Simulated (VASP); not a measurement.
ThSb2: band structure with TB-mBJ

ThSb2:

```xyz
6
Lattice="4.3530 0.0000 0.0000 0.0000 4.3530 0.0000 0.0000 0.0000 9.1720" Properties=species:S:1:pos:R:3 pbc="T T T"
Th    2.1247    0.0762    6.7219
Th    0.0673    2.3370    2.4131
Sb    2.1724    0.0812    3.2757
Sb    0.0368    2.2641    5.8820
Sb    2.3795    2.2655    0.0113
Sb    0.0017    0.0652    0.0305
```

The cell isn't the ideal one: atoms moved at random, drawn with an rms of 0.15 Å.

| Quantity | Value |
| --- | --- |
| Program | VASP 6.6.1 |
| Task | band structure |
| Functional | TB-mBJ |
| Potentials or basis | VASP PAW PBE potentials, release 64 (Th, Sb) |
| Cutoff | 520 eV |
| k mesh | 6 × 6 × 3 |
| Occupations | fermi-dirac, width 0.1 eV |
| Spin | no spin polarisation |
| Further INCAR settings | ALGO = Normal; EDIFF = 1e-06; NBANDS = 31 |

The band gap along the path is none (metal or under the smearing width).

Levels at the corners of the path, in eV from the Fermi level:
```csv
point,band 18,band 19,band 20,band 21,band 22,band 23,band 24,band 25,band 26,band 27
Γ,-1.01,-0.98,-0.29,-0.20,0.18,0.49,1.42,1.57,1.66,1.78
X,-1.73,-1.37,-1.25,-0.90,-0.76,-0.43,-0.40,1.70,1.74,1.95
X,-1.73,-1.37,-1.25,-0.90,-0.76,-0.43,-0.40,1.70,1.74,1.95
M,-2.25,-1.69,-1.59,-0.74,-0.73,1.65,1.66,2.06,2.07,2.10
M,-2.25,-1.69,-1.59,-0.74,-0.73,1.65,1.66,2.07,2.07,2.10
Γ,-1.01,-0.98,-0.29,-0.20,0.18,0.49,1.42,1.57,1.66,1.78
Γ,-1.01,-0.98,-0.29,-0.20,0.18,0.49,1.42,1.57,1.66,1.78
Z,-1.14,-1.12,-0.48,-0.07,-0.06,0.52,1.07,1.39,1.59,1.76
Z,-1.14,-1.12,-0.48,-0.07,-0.06,0.52,1.07,1.39,1.59,1.76
R,-2.13,-1.56,-1.36,-0.93,-0.74,0.17,0.29,1.65,1.69,1.85
R,-2.13,-1.56,-1.36,-0.93,-0.74,0.17,0.29,1.65,1.69,1.85
A,-1.99,-0.96,-0.93,-0.73,-0.71,1.67,1.68,1.76,1.77,1.99
A,-1.99,-0.96,-0.93,-0.73,-0.71,1.67,1.68,1.76,1.77,2.00
Z,-1.14,-1.12,-0.48,-0.07,-0.06,0.52,1.07,1.39,1.59,1.76
X,-1.73,-1.37,-1.25,-0.90,-0.76,-0.43,-0.40,1.70,1.74,1.95
R,-2.13,-1.56,-1.36,-0.93,-0.74,0.17,0.29,1.65,1.69,1.85
M,-2.25,-1.69,-1.59,-0.74,-0.73,1.65,1.66,2.06,2.07,2.10
A,-1.99,-0.96,-0.93,-0.73,-0.71,1.67,1.68,1.76,1.77,1.99
```

Run time: 20 min on 1 thread of Intel(R) Xeon(R) Platinum 8488C (Sapphire Rapids), with other jobs on the host, peak memory 0.57 GiB.

Caveat: spin-orbit coupling is left out, which moves the levels of the heavy elements.
